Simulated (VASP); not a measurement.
The system is YHg.

```
Hg Y
1.0
     3.68000    0.00000    0.00000
     0.00000    3.68000    0.00000
     0.00000    0.00000    3.68000
Hg Y
1 1
Direct
  0.00000 0.00000 0.00000
  0.50000 0.50000 0.50000
```

```yaml
Program: VASP 6.6.1
Task: relaxation of cell and atoms
Functional: r2SCAN
Potentials_or_basis: VASP PAW PBE potentials, release 64 (Hg, Y_sv)
Cutoff: 600 eV
k_mesh: 7 × 7 × 7
Occupations: fermi-dirac, width 0.05 eV
Spin: no spin polarisation
```

At the start: pressure 1.5 GPa; volume 24.92 Å³/atom.

Where does the relaxation end?

Over 3 steps the energy falls by 2.3 meV/atom and the volume is 25.41 Å³/atom (+2.0 %); space group Pm-3m (No. 221, to 0.05 Å).

Step by step:
```
step  energy change (eV)  largest force (eV/Å)  pressure (GPa)  volume (Å³)
   1              0.0000                0.0000            1.54        49.84
   2             -0.0021                0.0000           -1.07        51.59
   3             -0.0047                0.0000            0.01        50.82
```

Final structure:
```cif
data_structure
_symmetry_space_group_name_H-M 'P 1'
_symmetry_Int_Tables_number 1
_cell_length_a 3.7042
_cell_length_b 3.7042
_cell_length_c 3.7042
_cell_angle_alpha 90.000
_cell_angle_beta 90.000
_cell_angle_gamma 90.000
_cell_volume 50.82
loop_
_atom_site_label
_atom_site_type_symbol
_atom_site_fract_x
_atom_site_fract_y
_atom_site_fract_z
_atom_site_occupancy
Hg1 Hg 0.00000 0.00000 0.00000 1
Y1 Y 0.50000 0.50000 0.50000 1
```

Caveat: the PAW data sets were made with another functional, which shifts forces and pressure a little.

The r2SCAN cell relaxation behind this (2 atoms in its input) took 2.9 min (wall time) on one MPI rank of AMD EPYC 9R45 (Zen 5). The command was `mpirun -np 1 vasp_std > vasp.out`. The host was shared, so the time is rough.
